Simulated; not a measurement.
Level of theory: DFT PBE, scalar-relativistic, plane waves, PAW.

Cutoff 420 eV; k points 15×15×10 on the computed 3-atom cell (Γ-centred); Gaussian smearing, width 0.10 eV; no spin polarisation.

Structure with the computed forces (eV/Å) in the last three columns:

```xyz
3
Lattice="3.4574 0.0000 0.0000 -1.7287 2.9942 0.0000 0.0000 0.0000 4.3828" Properties=species:S:1:pos:R:3:forces:R:3 pbc="T T T" pressure_GPa=-16.70
Ca    0.0000    0.0000    0.0000    0.0000    0.0000    0.0000
C     1.7287    0.9981    2.8096    0.0000    0.0000   -4.2400
C     0.0000    1.9962    1.5731    0.0000    0.0000    4.2400
```

Stress tensor (GPa, compression positive):

```
-10.32   0.00   0.00
  0.00 -10.32   0.00
  0.00   0.00 -29.47
```

Time and hardware: the PBE single point behind this (3 atoms in its input) took 11 s of wall time on one thread (processor not recorded). The program was a development build.
